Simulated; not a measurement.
Runs of the program on Pd. The structure is hexagonal, space group P6_3/mmc (No. 194). Conventional cell: a = 2.784 Å, b = 2.784 Å, c = 4.629 Å, α = 90.00°, β = 90.00°, γ = 120.00°. Around Pd (site symmetry -6m2) lie 12 Pd at 2.78 to 2.82 Å. This isn't the form of Pd at room conditions, which is fcc.

| level | potentials or basis | spin | k mesh | basis error allowed | pressure (GPa) |
| --- | --- | --- | --- | --- | --- |
| LDA | all-electron LAPW, scalar-relativistic | off | 11 × 11 × 6 | 0.001 eV/atom | -15.7 |
| PBEsol | all-electron LAPW, non-relativistic | off | 11 × 11 × 6 | 0.001 eV/atom | -1.4 |
| PBEsol | all-electron LAPW, scalar-relativistic | off | 11 × 11 × 6 | 0.001 eV/atom | -10.4 |
| PBEsol | all-electron LAPW, scalar-relativistic | off | 8 × 8 × 4 | 0.001 eV/atom | (a) |
| r2SCAN | all-electron LAPW, scalar-relativistic | off | 11 × 11 × 6 | 0.001 eV/atom | (b) |
| PBEsol | all-electron LAPW, inner shells corrected to Dirac's equation | off | 11 × 11 × 6 | 0.001 eV/atom | -10.4 |
| PBEsol | all-electron PAW datasets made for the crystal | off | 11 × 11 × 6 | - | -10.4 |
| PBEsol | all-electron LAPW, relativistic spinors | SOC, no magnetisation | 8 × 8 × 4 | 0.001 eV/atom | -10.1 |

Alike in all rows: task band structure; cell as given; cutoff (eV) 260; smearing fermi-dirac 0.05 eV.

Estimate the missing entries.

(a) -10.3; (b) -5.6.

Caveats: the k mesh is thin for a metal, which can move the energy by tens of meV per atom (some runs); relativity is left out, which matters for the heavier elements (some runs).

Not every run made on this cell is shown here.

Wall-clock times with 2 atoms in the input: LDA band structure, 48 s; PBEsol band structure (5 runs), 33 to 52 s each; r2SCAN band structure, 58 s; PBEsol band structure with spin-orbit coupling, 4.2 min. They ran on one thread of Arm Neoverse N1 or Intel Xeon at 2.5 GHz (Skylake/Cascade Lake). This isn't a like-for-like benchmark. The hosts were shared, so the times are rough. The program was a development build.
